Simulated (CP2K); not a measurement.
## TlI under changes of volume

One of the cells (36.991 Å³/atom); the others are scaled copies at fixed shape and fractional positions:

```
CELL_PARAMETERS angstrom
4.19800 0.00000 0.00000
0.00000 4.19800 0.00000
0.00000 0.00000 4.19800
ATOMIC_POSITIONS crystal
Tl 0.00000 0.00000 0.00000
I 0.50000 0.50000 0.50000
```

* Program: CP2K 2026.2
* Functional: LDA
* Potentials or basis: GTH_POTENTIALS Tl GTH-PADE-q13, I GTH-PADE-q7; TZVP-MOLOPT-PBE-GTH basis
* Density cutoff: 6123 eV
* k mesh: 6 × 6 × 6
* Occupations: fermi-dirac, width 0.05 eV
* Spin: no spin polarisation

| volume (Å³/atom) | energy over the lowest point (meV/atom) | pressure (GPa) | gap on the mesh (eV) |
| --- | --- | --- | --- |
| 34.772 | 0.00 | -0.6 | 1.24 |
| 35.511 | 3.95 | -1.1 | 1.32 |
| 36.251 | 10.02 | -1.5 | 1.39 |
| 36.991 | 17.94 | -1.9 | 1.46 |
| 37.731 | 27.49 | -2.2 | 1.53 |
| 38.471 | 38.43 | -2.5 | 1.59 |
| 39.211 | ? | ? | ? |

Task: What does the run at 39.211 Å³/atom give?

Result: Energy over the lowest point 50.60 meV/atom; pressure -2.8 GPa; gap on the mesh 1.64 eV.

Worked out: A Birch-Murnaghan fit of order 3 (a polynomial in V^(-2/3)) to the other rows has its minimum at 33.98 Å³/atom, just outside them, with B0 = V·E''(V) = 28 GPa and B' = 5.2. It gives 50.60 meV/atom at 39.211 Å³/atom, against the run's 50.60, and -dE/dV = -2.8 GPa, against -2.8. A straight line through the other rows of the gap, of slope 3.46 eV per unit of ln V, extrapolates to 1.66 eV, against the run's 1.64.

Energies are extrapolated to zero smearing.

Caveats: spin-orbit coupling is left out, which as a rule narrows the gap of such compounds by several tenths of an eV; the basis of atomic orbitals isn't converged, which shifts pressures, moduli and gaps.

A mesh can miss the band edges.

Timing: 7 timed runs behind this (LDA single point; inputs of 2 atoms) took 14 to 33 s of wall time each (median 23 s), on one thread of Intel Xeon 6975P-C (Granite Rapids). Launch command: `OMP_NUM_THREADS=1 cp2k.psmp -i tli_eos.inp -o tli_eos.out`. The hosts were shared with other jobs, which can slow a run.
